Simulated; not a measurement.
Input for the program (plane-wave DFT, PAW):

```yaml
crystal:
  lattice:
    - [4.0885661835, 0.0, 0.0]
    - [0.0, -5.7821057473, 0.0]
    - [0.0, 2.8910528737, -8.673158621]
  atoms:
    - { symbol: Ba, position: [0.5, 0.1666666667, 0.3333333333] }
    - { symbol: Ba, position: [0.5, 0.8333333333, 0.6666666667] }
    - { symbol: Ti, position: [0.0, 0.0, 0.0] }
    - { symbol: Ti, position: [0.0, 0.3333333333, 0.6666666667] }
    - { symbol: O, position: [0.0, 0.1666666667, 0.8333333333] }
    - { symbol: O, position: [0.0, 0.5, 0.5] }
    - { symbol: O, position: [0.0, 0.6666666667, 0.8333333333] }
    - { symbol: O, position: [0.0, 0.0, 0.5] }
    - { symbol: O, position: [0.5, 0.0, 0.0] }
    - { symbol: O, position: [0.5, 0.3333333333, 0.6666666667] }
    - { symbol: Ba, position: [0.5, 0.5, 0.0] }
    - { symbol: Zr, position: [0.0, 0.6666666667, 0.3333333333] }
    - { symbol: O, position: [0.0, 0.8333333333, 0.1666666667] }
    - { symbol: O, position: [0.0, 0.3333333333, 0.1666666667] }
    - { symbol: O, position: [0.5, 0.6666666667, 0.3333333333] }
basis:
  ecutwfc: 420
kpoints:
  mp_grid: { grid: [8, 6, 6] }
hamiltonian:
  xc: pbe
scf:
  occupations: { method: gaussian, width: 0.02 }
output:
  forces: true
  stress: true
  eigenvalues: true
  populations: true
relax:
  adjacent_minimum: "off"
  f_tol: 0.01
  max_steps: 45
  cell: { stress_tol: 0.05 }
```

Run as
```bash
dft run input.yaml --threads 2 --pin off --max-ram 5120MiB --backend cpu --events-out ev --progress --plain --runs-dir out
```

Theory: DFT PBE, scalar-relativistic, plane waves, PAW.

From the run's log, abridged:

```
Pseudopotentials: kind: paw
Pseudopotential: Ba, paw, valence charge 10, recommended cutoff 420 eV (normal)
Pseudopotential: Ti, paw, valence charge 12, recommended cutoff 420 eV (normal)
Pseudopotential: O, paw, valence charge 6, recommended cutoff 420 eV (normal)
Pseudopotential: Zr, paw, valence charge 12, recommended cutoff 420 eV (normal)
Functional definition: PBE
Crystal: 15 atoms, lattice volume = 205.038 Å³
Basis set: ecut = 420 eV, 4029 PW (Γ), exchange–correlation on 60×80×128 points (8 copies of the dense FFT grid, shifted against one another)
Bands: 75, of which v1, the nominal top of the filled ones, is band 60 counted from 1 (59 counted from 0)
Symmetry: 8 space group operations
Space group: Cmmm (ITA 65), of the structure as read, at distance tolerance 5.9e-5 Å
k-points: 65 of 288
Initial density: superposition of atomic densities (neutral atoms: chi_scale 0, normalization atom), corrected by the library's trained network
Initial wavefunctions: pseudopotential atomic-orbital guess
Functional: x = pbe(κ = 0.804, μ = 0.21951497), c = pbe(β = 0.06672455)
SCF iter   1: F=—  HF=-32163.345644 eV  |F-HF|=—  |Δ(HF+E_count)|=         —  Δρ=1.35e-3  dr2=2.81e-3  ethr=1.77e-3  ⟨swp⟩=6.3  Hψ=20734  notcnv=0  defer=37
SCF iter   2: F=—  HF=-32163.344683 eV  |F-HF|=—  |Δ(HF+E_count)|=   9.61e-4  Δρ=6.24e-4  dr2=6.02e-4  ethr=2.34e-6  ⟨swp⟩=2.0  Hψ=9777  notcnv=0  defer=375
SCF iter   3: F=—  HF=-32163.345074 eV  |F-HF|=—  |Δ(HF+E_count)|=   3.90e-4  Δρ=1.20e-4  dr2=4.25e-5  ethr=5.02e-7  ⟨swp⟩=2.1  Hψ=6625  notcnv=0  defer=375
SCF iter   4: F=—  HF=-32163.345139 eV  |F-HF|=—  |Δ(HF+E_count)|=   6.58e-5  Δρ=4.54e-5  dr2=5.24e-6  ethr=3.54e-8  ⟨swp⟩=2.0  Hψ=8171  notcnv=0  defer=375
SCF iter   5: F=—  HF=-32163.345140 eV  |F-HF|=—  |Δ(HF+E_count)|=   2.19e-7  Δρ=1.80e-5  dr2=5.72e-7  ethr=4.37e-9  ⟨swp⟩=2.0  Hψ=6300  notcnv=0  defer=375
SCF iter   6: F=-32163.345140 eV  HF=-32163.345140 eV  |F-HF|=1.04e-8  |Δ(HF+E_count)|=   1.72e-9  Δρ=3.30e-6  dr2=1.94e-8  ethr=8.33e-11  ⟨swp⟩=11.7  Hψ=26333  notcnv=0
SCF 1 converged in 6 iterations: F = -32163.345140 eV  dr2 = 1.94e-8
relax step   1: F+E_penalty+E_count = -32163.34513962 eV  Δ(F+E_penalty+E_count) = +0.000e0 eV  max|allowed force component| = 1.510e0 eV/Å  Δτ_max = 0.0000 Å  P = +1.035 GPa  Ω = 205.038 Å³  (6 SCF iters, dr2 threshold 1.00e-7 eV, accepted)
Crystal: 15 atoms, lattice volume = 206.638 Å³
Basis set: ecut = 420 eV, 4049 PW (Γ), exchange–correlation on 60×80×128 points (8 copies of the dense FFT grid, shifted against one another)
Initial density: handed on by an earlier stage of this run
Initial wavefunctions: those handed on with the density
SCF iter   1: F=—  HF=-32163.802198 eV  |F-HF|=—  |Δ(HF+E_count)|=         —  Δρ=1.70e-2  dr2=1.83e0  ethr=1.51e-3  ⟨swp⟩=1.8  Hψ=20693  notcnv=0
SCF iter   2: F=—  HF=-32163.572965 eV  |F-HF|=—  |Δ(HF+E_count)|=   2.29e-1  Δρ=7.62e-3  dr2=5.12e-1  ethr=1.51e-3  ⟨swp⟩=2.7  Hψ=5778  notcnv=0  defer=9
SCF iter   3: F=—  HF=-32163.481742 eV  |F-HF|=—  |Δ(HF+E_count)|=   9.12e-2  Δρ=1.66e-3  dr2=1.42e-2  ethr=4.26e-4  ⟨swp⟩=2.1  Hψ=7419  notcnv=0  defer=575
SCF iter   4: F=—  HF=-32163.479930 eV  |F-HF|=—  |Δ(HF+E_count)|=   1.81e-3  Δρ=6.30e-4  dr2=8.20e-4  ethr=1.18e-5  ⟨swp⟩=2.0  Hψ=6761  notcnv=0  defer=583
SCF iter   5: F=—  HF=-32163.479945 eV  |F-HF|=—  |Δ(HF+E_count)|=   1.49e-5  Δρ=1.42e-4  dr2=3.85e-5  ethr=6.83e-7  ⟨swp⟩=2.0  Hψ=8126  notcnv=0  defer=583
SCF iter   6: F=—  HF=-32163.479955 eV  |F-HF|=—  |Δ(HF+E_count)|=   1.05e-5  Δρ=6.38e-5  dr2=6.76e-6  ethr=3.21e-8  ⟨swp⟩=2.0  Hψ=7029  notcnv=0  defer=583
SCF iter   7: F=-32163.479956 eV  HF=-32163.479956 eV  |F-HF|=1.69e-7  |Δ(HF+E_count)|=   9.08e-7  Δρ=1.61e-5  dr2=5.43e-7  ethr=1.25e-9  ⟨swp⟩=12.5  Hψ=27553  notcnv=0
SCF 2 converged in 7 iterations: F = -32163.479956 eV  dr2 = 5.43e-7
relax step   2: F+E_penalty+E_count = -32163.47995574 eV  Δ(F+E_penalty+E_count) = -1.348e-1 eV  max|allowed force component| = 1.763e0 eV/Å  Δτ_max = 0.1950 Å  P = -0.497 GPa  Ω = 206.638 Å³  energy of the carried Pulay correction = -5.172e-3 eV  (7 SCF iters, dr2 threshold 1.50e-6 eV, accepted)
Crystal: 15 atoms, lattice volume = 204.135 Å³
Basis set: ecut = 420 eV, 4009 PW (Γ), exchange–correlation on 60×80×128 points (8 copies of the dense FFT grid, shifted against one another)
SCF iter   1: F=—  HF=-32163.810969 eV  |F-HF|=—  |Δ(HF+E_count)|=         —  Δρ=9.59e-3  dr2=5.05e-1  ethr=4.14e-4  ⟨swp⟩=2.8  Hψ=21692  notcnv=0
SCF iter   2: F=—  HF=-32163.727625 eV  |F-HF|=—  |Δ(HF+E_count)|=   8.33e-2  Δρ=4.09e-3  dr2=1.32e-1  ethr=4.14e-4  ⟨swp⟩=3.2  Hψ=7594  notcnv=0  defer=3
SCF iter   3: F=—  HF=-32163.696314 eV  |F-HF|=—  |Δ(HF+E_count)|=   3.13e-2  Δρ=9.23e-4  dr2=3.71e-3  ethr=1.10e-4  ⟨swp⟩=3.8  Hψ=8635  notcnv=0  defer=79
SCF iter   4: F=—  HF=-32163.695702 eV  |F-HF|=—  |Δ(HF+E_count)|=   6.12e-4  Δρ=3.52e-4  dr2=2.77e-4  ethr=3.09e-6  ⟨swp⟩=2.1  Hψ=9121  notcnv=0  defer=102
SCF iter   5: F=—  HF=-32163.695810 eV  |F-HF|=—  |Δ(HF+E_count)|=   1.08e-4  Δρ=6.91e-5  dr2=8.52e-6  ethr=2.31e-7  ⟨swp⟩=2.0  Hψ=7443  notcnv=0  defer=102
SCF iter   6: F=-32163.695817 eV  HF=-32163.695818 eV  |F-HF|=3.31e-7  |Δ(HF+E_count)|=   7.92e-6  Δρ=2.94e-5  dr2=1.29e-6  ethr=1.25e-9  ⟨swp⟩=11.8  Hψ=27014  notcnv=0
SCF 3 converged in 6 iterations: F = -32163.695817 eV  dr2 = 1.29e-6
relax step   3: F+E_penalty+E_count = -32163.69581748 eV  Δ(F+E_penalty+E_count) = -2.159e-1 eV  max|allowed force component| = 2.306e-1 eV/Å  Δτ_max = 0.1473 Å  P = +0.908 GPa  Ω = 204.135 Å³  energy of the carried Pulay correction = +2.936e-3 eV  (6 SCF iters, dr2 threshold 1.50e-6 eV, accepted)
Crystal: 15 atoms, lattice volume = 205.264 Å³
Basis set: ecut = 420 eV, 4017 PW (Γ), exchange–correlation on 60×80×128 points (8 copies of the dense FFT grid, shifted against one another)
SCF iter   1: F=—  HF=-32163.712797 eV  |F-HF|=—  |Δ(HF+E_count)|=         —  Δρ=1.63e-3  dr2=1.21e-2  ethr=9.39e-6  ⟨swp⟩=3.9  Hψ=21238  notcnv=0  defer=1
SCF iter   2: F=—  HF=-32163.710800 eV  |F-HF|=—  |Δ(HF+E_count)|=   2.00e-3  Δρ=7.52e-4  dr2=3.11e-3  ethr=9.39e-6  ⟨swp⟩=2.3  Hψ=7157  notcnv=0  defer=4
SCF iter   3: F=—  HF=-32163.710121 eV  |F-HF|=—  |Δ(HF+E_count)|=   6.80e-4  Δρ=1.88e-4  dr2=1.05e-4  ethr=2.60e-6  ⟨swp⟩=2.4  Hψ=8061  notcnv=0  defer=4
SCF iter   4: F=—  HF=-32163.710183 eV  |F-HF|=—  |Δ(HF+E_count)|=   6.20e-5  Δρ=6.47e-5  dr2=8.14e-6  ethr=8.71e-8  ⟨swp⟩=2.1  Hψ=8798  notcnv=0  defer=4
SCF iter   5: F=-32163.710184 eV  HF=-32163.710184 eV  |F-HF|=9.31e-8  |Δ(HF+E_count)|=   1.31e-6  Δρ=1.59e-5  dr2=3.99e-7  ethr=6.79e-9  ⟨swp⟩=2.1  Hψ=7941  notcnv=0  defer=4
SCF iter   6: F=-32163.710184 eV  HF=-32163.710184 eV  |F-HF|=1.40e-8  |Δ(HF+E_count)|=   2.12e-7  Δρ=5.14e-6  dr2=3.67e-8  ethr=3.32e-10  ⟨swp⟩=6.0  Hψ=20565  notcnv=0
the search or the solves at the SCF's close seem to have found levels that the self-consistency loop had missed (the run counts 2). By its estimate they hold under 1e-12 electrons; where the run keeps them, the occupations were computed again with them
SCF 4 converged in 6 iterations: F = -32163.710184 eV  dr2 = 3.67e-8
relax step   4: F+E_penalty+E_count = -32163.71018425 eV  Δ(F+E_penalty+E_count) = -1.437e-2 eV  max|allowed force component| = 1.196e-1 eV/Å  Δτ_max = 0.0225 Å  P = +0.039 GPa  Ω = 205.264 Å³  energy of the carried Pulay correction = -7.337e-4 eV  (6 SCF iters, dr2 threshold 1.50e-6 eV, accepted)
Crystal: 15 atoms, lattice volume = 205.327 Å³
SCF iter   1: F=—  HF=-32163.710830 eV  |F-HF|=—  |Δ(HF+E_count)|=         —  Δρ=2.53e-4  dr2=2.66e-4  ethr=2.15e-7  ⟨swp⟩=2.9  Hψ=17459  notcnv=0  defer=1
SCF iter   2: F=—  HF=-32163.710685 eV  |F-HF|=—  |Δ(HF+E_count)|=   1.45e-4  Δρ=1.29e-4  dr2=7.75e-5  ethr=2.15e-7  ⟨swp⟩=1.0  Hψ=4875  notcnv=0
SCF iter   3: F=—  HF=-32163.710672 eV  |F-HF|=—  |Δ(HF+E_count)|=   1.34e-5  Δρ=2.77e-5  dr2=2.51e-6  ethr=6.46e-8  ⟨swp⟩=2.4  Hψ=7013  notcnv=0
SCF iter   4: F=-32163.710671 eV  HF=-32163.710671 eV  |F-HF|=2.88e-8  |Δ(HF+E_count)|=   2.62e-7  Δρ=1.09e-5  dr2=2.02e-7  ethr=2.09e-9  ⟨swp⟩=2.0  Hψ=8668  notcnv=0
SCF iter   5: F=-32163.710671 eV  HF=-32163.710671 eV  |F-HF|=7.28e-12  |Δ(HF+E_count)|=   2.03e-8  Δρ=2.56e-6  dr2=1.06e-8  ethr=1.68e-10  ⟨swp⟩=2.0  Hψ=7850  notcnv=0
SCF iter   6: F=-32163.710671 eV  HF=-32163.710671 eV  |F-HF|=3.24e-10  |Δ(HF+E_count)|=   3.53e-9  Δρ=6.55e-7  dr2=7.61e-10  ethr=8.83e-12  ⟨swp⟩=3.5  Hψ=16313  notcnv=0
SCF 5 converged in 6 iterations: F = -32163.710671 eV  dr2 = 7.61e-10
relax step   5: F+E_penalty+E_count = -32163.71067149 eV  Δ(F+E_penalty+E_count) = -4.872e-4 eV  max|allowed force component| = 8.390e-2 eV/Å  Δτ_max = 0.0030 Å  P = -0.004 GPa  Ω = 205.327 Å³  energy of the carried Pulay correction = -9.363e-4 eV  (6 SCF iters, dr2 threshold 8.95e-7 eV, accepted)
Crystal: 15 atoms, lattice volume = 205.361 Å³
SCF iter   1: F=—  HF=-32163.711483 eV  |F-HF|=—  |Δ(HF+E_count)|=         —  Δρ=5.71e-4  dr2=1.86e-3  ethr=1.51e-6  ⟨swp⟩=2.9  Hψ=14825  notcnv=0  defer=2
SCF iter   2: F=—  HF=-32163.711214 eV  |F-HF|=—  |Δ(HF+E_count)|=   2.68e-4  Δρ=2.86e-4  dr2=5.55e-4  ethr=1.51e-6  ⟨swp⟩=1.1  Hψ=4879  notcnv=0
SCF iter   3: F=—  HF=-32163.711112 eV  |F-HF|=—  |Δ(HF+E_count)|=   1.03e-4  Δρ=6.27e-5  dr2=1.12e-5  ethr=4.62e-7  ⟨swp⟩=2.3  Hψ=7091  notcnv=0
SCF iter   4: F=—  HF=-32163.711177 eV  |F-HF|=—  |Δ(HF+E_count)|=   6.52e-5  Δρ=2.65e-5  dr2=1.23e-6  ethr=9.32e-9  ⟨swp⟩=2.0  Hψ=8735  notcnv=0
SCF iter   5: F=-32163.711177 eV  HF=-32163.711177 eV  |F-HF|=1.24e-8  |Δ(HF+E_count)|=   1.46e-7  Δρ=6.08e-6  dr2=6.09e-8  ethr=1.02e-9  ⟨swp⟩=2.0  Hψ=7917  notcnv=0
SCF iter   6: F=-32163.711177 eV  HF=-32163.711177 eV  |F-HF|=6.51e-10  |Δ(HF+E_count)|=   1.12e-8  Δρ=2.02e-6  dr2=6.48e-9  ethr=5.07e-11  ⟨swp⟩=5.9  Hψ=19455  notcnv=0
SCF 6 converged in 6 iterations: F = -32163.711177 eV  dr2 = 6.48e-9
relax step   6: F+E_penalty+E_count = -32163.71117721 eV  Δ(F+E_penalty+E_count) = -5.057e-4 eV  max|allowed force component| = 9.483e-3 eV/Å  Δτ_max = 0.0064 Å  P = -0.011 GPa  Ω = 205.361 Å³  energy of the carried Pulay correction = -1.049e-3 eV  (6 SCF iters, dr2 threshold 4.40e-7 eV, accepted)
Crystal: 15 atoms, lattice volume = 205.359 Å³
SCF iter   1: F=—  HF=-32163.711145 eV  |F-HF|=—  |Δ(HF+E_count)|=         —  Δρ=7.55e-5  dr2=3.87e-5  ethr=3.09e-8  ⟨swp⟩=2.4  Hψ=17810  notcnv=0
SCF iter   2: F=—  HF=-32163.711032 eV  |F-HF|=—  |Δ(HF+E_count)|=   1.14e-4  Δρ=3.68e-5  dr2=1.13e-5  ethr=3.09e-8  ⟨swp⟩=2.0  Hψ=7449  notcnv=0
SCF iter   3: F=—  HF=-32163.711029 eV  |F-HF|=—  |Δ(HF+E_count)|=   2.62e-6  Δρ=8.55e-6  dr2=2.77e-7  ethr=9.42e-9  ⟨swp⟩=2.0  Hψ=7059  notcnv=0
SCF iter   4: F=—  HF=-32163.711207 eV  |F-HF|=—  |Δ(HF+E_count)|=   1.78e-4  Δρ=3.43e-6  dr2=2.24e-8  ethr=2.31e-10  ⟨swp⟩=2.0  Hψ=8741  notcnv=0
SCF iter   5: F=-32163.711207 eV  HF=-32163.711207 eV  |F-HF|=4.87e-10  |Δ(HF+E_count)|=   3.29e-9  Δρ=1.10e-6  dr2=1.71e-9  ethr=1.86e-11  ⟨swp⟩=2.1  Hψ=7844  notcnv=0
SCF iter   6: F=-32163.711207 eV  HF=-32163.711207 eV  |F-HF|=5.09e-11  |Δ(HF+E_count)|=  1.93e-10  Δρ=3.09e-7  dr2=1.60e-10  ethr=1.43e-12  ⟨swp⟩=4.0  Hψ=18344  notcnv=0
SCF 7 converged in 6 iterations: F = -32163.711207 eV  dr2 = 1.60e-10
relax step   7: F+E_penalty+E_count = -32163.71120704 eV  Δ(F+E_penalty+E_count) = -2.983e-5 eV  max|allowed force component| = 1.037e-3 eV/Å  Δτ_max = 0.0009 Å  P = -0.005 GPa  Ω = 205.359 Å³  energy of the carried Pulay correction = -1.040e-3 eV  (6 SCF iters, dr2 threshold 7.24e-9 eV, accepted)
Initial wavefunctions: pseudopotential atomic-orbital guess (no wavefunctions were taken with the density)
SCF iter   1: F=—  HF=-32163.712258 eV  |F-HF|=—  |Δ(HF+E_count)|=         —  Δρ=9.39e-5  dr2=6.98e-7  ethr=6.21e-8  ⟨swp⟩=3.6  Hψ=36199  notcnv=0
SCF iter   2: F=—  HF=-32163.712441 eV  |F-HF|=—  |Δ(HF+E_count)|=   1.83e-4  Δρ=4.76e-5  dr2=1.74e-7  ethr=5.82e-10  ⟨swp⟩=3.0  Hψ=9993  notcnv=0
SCF iter   3: F=—  HF=-32163.712479 eV  |F-HF|=—  |Δ(HF+E_count)|=   3.80e-5  Δρ=4.69e-6  dr2=3.37e-9  ethr=1.45e-10  ⟨swp⟩=2.0  Hψ=7894  notcnv=0
SCF iter   4: F=—  HF=-32163.712479 eV  |F-HF|=—  |Δ(HF+E_count)|=   3.05e-7  Δρ=9.38e-7  dr2=4.98e-10  ethr=2.81e-12  ⟨swp⟩=2.0  Hψ=8682  notcnv=0
SCF iter   5: F=-32163.712479 eV  HF=-32163.712479 eV  |F-HF|=7.28e-12  |Δ(HF+E_count)|=  7.49e-10  Δρ=2.93e-7  dr2=8.34e-11  ethr=1.00e-12  ⟨swp⟩=1.2  Hψ=4894  notcnv=0
SCF iter   6: F=-32163.712479 eV  HF=-32163.712479 eV  |F-HF|=7.28e-12  |Δ(HF+E_count)|=  2.91e-11  Δρ=6.06e-8  dr2=4.39e-12  ethr=1.00e-12  ⟨swp⟩=4.0  Hψ=17734  notcnv=0
SCF 8 converged in 6 iterations: F = -32163.712479 eV  dr2 = 4.39e-12
SCF converged after 6 iterations
Free energy (F): -32163.712479 eV
Harris-Foulkes:  -32163.712479 eV  (|F-HF|=7.28e-12)
Internal energy: -32163.712479 eV  (E = F + TS)
E sigma→0 (E₀):  -32163.712479 eV
Fermi energy:    10.988622 eV
--- Per-component energies (eV) ---
  E_band       = -402.260188
  E_kinetic    = 2967.744687
  E_local      = -6234.537480  (includes V_loc(G=0)·N_el)
  E_nonlocal   = 682.318151
  E_hartree    = 2362.795271
  E_xc         = -1537.680177
  E_vxc        = -1705.934187  (∫ρ·V_xc dr)
  E_paw        = -22140.407915  (= ΣΔE_a)
  E_vpaw       = -837.464319  (= ΣTr[D̂ρ^β])
  E_aug_tail   = 0.022362  (compensation charges beyond the density's cutoff)
  E_ewald      = -8263.967379
  E_smearing   =  0.000000  (= −TS)
--- Forces (eV/Å), atoms counted from 1 ---
  atom   1  Ba     0.00000000     0.00000000     0.00000000
  atom   2  Ba     0.00000000     0.00000000    -0.00035450
  atom   3  Ti     0.00000000     0.00000000    -0.00103979
  atom   4  Ti     0.00000000     0.00000000     0.00103979
  atom   5  O      0.00000000     0.00000000     0.00000000
  atom   6  O      0.00000000    -0.00088717     0.00025970
  atom   7  O      0.00000000     0.00000000     0.00000000
  atom   8  O      0.00000000     0.00088717     0.00025970
  atom   9  O      0.00000000     0.00000000     0.00010925
  atom  10  O      0.00000000     0.00000000    -0.00010925
  atom  11  Ba     0.00000000     0.00000000     0.00035450
  atom  12  Zr     0.00000000     0.00000000     0.00000000
  atom  13  O      0.00000000     0.00088717    -0.00025970
  atom  14  O      0.00000000    -0.00088717    -0.00025970
  atom  15  O      0.00000000     0.00000000     0.00000000
--- Stress (GPa, compression-positive) ---
        0.029154       0.000000       0.000000
        0.000000      -0.004660       0.000000
        0.000000       0.000000      -0.019959
  P = ⅓ Tr σ = 0.0015 GPa (0.015 kbar)
--- Band table (eV; the first three rows and the last of 65) ---
  k-point 0: bands = ["-46.6035", "-46.6028", "-37.4494", "-22.8494", "-22.8438", "-22.8296", "-22.8237", "-22.8010", "-22.7993", "-15.7138", "-15.7122", "-15.6487", "-15.0404", "-14.8507", "-14.7477", "-6.8455", "-6.7175", "-6.4561", "-6.2459", "-6.2044", "-6.0267", "-5.9001", "-5.8843", "-5.8424", "-0.3868", "-0.1890", "-0.1528", "-0.1021", "-0.0175", "-0.0070", "0.0155", "0.0180", "0.1462", "6.2857", "6.3510", "6.4763", "6.6466", "6.6608", "6.7230", "7.3758", "7.6061", "7.6574", "7.6648", "7.9089", "7.9185", "7.9286", "8.2953", "8.5959", "8.7395", "8.8226", "8.8508", "8.8975", "8.9394", "9.0232", "9.1969", "9.5248", "9.6458", "9.7672", "9.7693", "9.8414", "12.0185", "12.0202", "12.0322",  ...
  k-point 1: bands = ["-46.6035", "-46.6028", "-37.4494", "-22.8493", "-22.8438", "-22.8296", "-22.8237", "-22.8010", "-22.7993", "-15.7138", "-15.7127", "-15.6487", "-15.0389", "-14.8484", "-14.7510", "-6.8476", "-6.7061", "-6.4775", "-6.2450", "-6.1765", "-6.0297", "-5.9071", "-5.8821", "-5.8525", "-0.3869", "-0.1848", "-0.1541", "-0.1005", "-0.0544", "-0.0187", "0.0007", "0.0730", "0.1572", "6.0920", "6.3082", "6.3271", "6.6026", "6.9326", "7.0964", "7.3750", "7.5116", "7.6107", "7.8327", "7.8597", "7.8780", "7.9042", "8.2961", "8.5955", "8.7160", "8.7694", "8.7830", "8.9219", "9.0158", "9.0210", "9.1950", "9.4503", "9.6302", "9.6764", "9.7319", "9.8303", "12.0703", "12.0925", "12.1497",  ...
  k-point 2: bands = ["-46.6035", "-46.6028", "-37.4494", "-22.8492", "-22.8438", "-22.8297", "-22.8236", "-22.8010", "-22.7993", "-15.7138", "-15.7137", "-15.6487", "-15.0360", "-14.8433", "-14.7582", "-6.8515", "-6.6764", "-6.5230", "-6.2432", "-6.1182", "-6.0356", "-5.9206", "-5.8801", "-5.8779", "-0.3869", "-0.1962", "-0.1750", "-0.0971", "-0.0261", "-0.0213", "-0.0204", "0.0930", "0.1749", "5.9335", "6.1073", "6.1801", "6.9227", "7.2436", "7.3732", "7.4193", "7.5490", "7.6222", "7.6262", "7.7737", "7.8561", "8.0932", "8.3422", "8.5153", "8.5954", "8.6062", "8.6908", "9.0195", "9.0570", "9.1657", "9.1790", "9.3228", "9.3808", "9.6006", "9.6360", "9.8750", "12.1966", "12.2776", "12.4145", ...
  k-point 64: bands = ["-46.6026", "-46.6026", "-37.4453", "-22.8462", "-22.8461", "-22.8347", "-22.8347", "-22.8240", "-22.8240", "-15.9628", "-15.7063", "-15.6866", "-14.9654", "-14.7500", "-14.7432", "-6.5246", "-6.3956", "-6.3704", "-6.0358", "-5.9189", "-5.8964", "-5.8616", "-5.8433", "-5.6246", "-0.4036", "-0.3615", "-0.2941", "-0.2001", "-0.1475", "-0.1265", "-0.0694", "0.1095", "0.1653", "5.6585", "5.9185", "6.1070", "6.1205", "6.2947", "6.3552", "6.4398", "6.8002", "6.8715", "7.1563", "7.3782", "7.3857", "7.4895", "7.5308", "7.6349", "7.7873", "8.2051", "8.3889", "9.0042", "9.0081", "9.0300", "9.1084", "9.1333", "9.2666", "9.4738", "9.8522", "9.8819", "13.3425", "13.4504", "13.4578" ...
--- Relaxed structure (7 steps of the walk, 7 accepted, 1 SCFs on fresh bases) ---
  F+E_penalty+E_count = -32163.71247907 eV   max|allowed force component| = 1.040e-3 eV/Å   (the final SCF, on the basis selected at the relaxed cell)
  cell:  # Å, volume = 205.3588 Å³
    - [4.11085916, 0.0, 0.0]
    - [0.0, -5.77163143, 0.0]
    - [0.0, 2.88581571, -8.65530032]
  atoms:
    - { symbol: Ba, position: [0.5, 0.16666666, 0.33333333] }
    - { symbol: Ba, position: [0.5, 0.83774013, 0.67548026] }
    - { symbol: Ti, position: [0.0, -0.00103044, -0.00206089] }
    - { symbol: Ti, position: [0.0, 0.33436377, 0.66872755] }
    - { symbol: O, position: [0.0, 0.16666666, 0.83333333] }
    - { symbol: O, position: [0.0, 0.49374897, 0.50684082] }
    - { symbol: O, position: [0.0, 0.66666666, 0.83333333] }
    - { symbol: O, position: [0.0, 0.01309184, 0.50684082] }
    - { symbol: O, position: [0.5, -0.00207647, -0.00415294] }
    - { symbol: O, position: [0.5, 0.33540980, 0.67081960] }
    - { symbol: Ba, position: [0.5, 0.49559319, -0.00881360] }
    - { symbol: Zr, position: [0.0, 0.66666666, 0.33333333] }
    - { symbol: O, position: [0.0, 0.83958435, 0.15982584] }
    - { symbol: O, position: [0.0, 0.32024148, 0.15982584] }
    - { symbol: O, position: [0.5, 0.66666666, 0.33333333] }
--- Löwdin populations: 15 sites ---
  site symbol q [e]
     0     Ba      8.2125
     1     Ba      8.2245
     2     Ti     10.7615
     3     Ti     10.7615
     4      O      6.9013
     5      O      6.8624
     6      O      6.9013
     7      O      6.8624
     8      O      6.9112
     9      O      6.9112
    10     Ba      8.2245
    11     Zr     10.8039
    12      O      6.8624
    13      O      6.8624
    14      O      6.8435
  spilling = 0.009113 (of n_electrons = 120.000000)
```

The relaxation met its thresholds.

The run took 5.8 min on 2 threads of Arm Neoverse V1, on a shared host, peak memory 1.1 GiB.